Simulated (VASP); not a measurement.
The system is SnS.

```xyz
4
Lattice="2.0740 -5.7400 0.0000 2.0740 5.7400 0.0000 0.0000 0.0000 4.1770" Properties=species:S:1:pos:R:3 pbc="T T T"
Sn    2.0740   -4.3624    1.0442
Sn    2.0740    4.3624    3.1327
S     2.0740   -1.7335    1.0442
S     2.0740    1.7335    3.1327
```

Measurements of this composition are mostly on another form, of space group No. 62.

* Program: VASP 6.6.1
* Task: relaxation of cell and atoms
* Functional: PBE
* Potentials or basis: VASP PAW PBE potentials, release 64 (Sn_d, S)
* Cutoff: 520 eV
* k mesh: 7 × 7 × 7
* Occupations: gaussian, width 0.1 eV
* Spin: no spin polarisation

At the start: pressure -1.4 GPa; volume 24.86 Å³/atom.

Question: Where does the relaxation end?

Answer: Over 11 steps the energy falls by 12.3 meV/atom and the volume is 25.00 Å³/atom (+0.5 %); space group Cmcm (No. 63, to 0.05 Å).

The path:
| step | energy change (eV) | largest force (eV/Å) | pressure (GPa) | volume (Å³) |
| --- | --- | --- | --- | --- |
| 1 | 0.0000 | 0.4272 | -1.42 | 99.45 |
| 2 | -0.0260 | 0.1503 | 0.70 | 96.31 |
| 3 | -0.0260 | 0.1636 | 0.62 | 96.43 |
| 4 | -0.0351 | 0.1683 | 0.44 | 97.01 |
| 5 | -0.0388 | 0.1763 | 0.25 | 97.76 |
| 6 | -0.0460 | 0.1107 | 0.05 | 98.85 |
| 7 | -0.0491 | 0.0270 | -0.14 | 100.21 |
| 8 | -0.0491 | 0.0239 | -0.18 | 100.26 |
| 9 | -0.0492 | 0.0324 | 0.14 | 99.84 |
| 10 | -0.0493 | 0.0059 | 0.00 | 100.03 |
| 11 | -0.0494 | 0.0064 | 0.01 | 100.00 |

Final structure:
```
Sn S
1.0
     2.05934   -5.89644    0.00000
     2.05934    5.89644    0.00000
     0.00000    0.00000    4.11753
Sn S
2 2
Direct
  0.87165 0.12835 0.25000
  0.12835 0.87165 0.75000
  0.65112 0.34888 0.25000
  0.34888 0.65112 0.75000
```

Run time: the PBE cell relaxation behind this (4 atoms in its input) took 6.6 min of wall time on one MPI rank of Intel Xeon 6975P-C (Granite Rapids). Launch command: `mpirun -np 1 vasp_std > vasp.out`. The host was shared with other jobs.
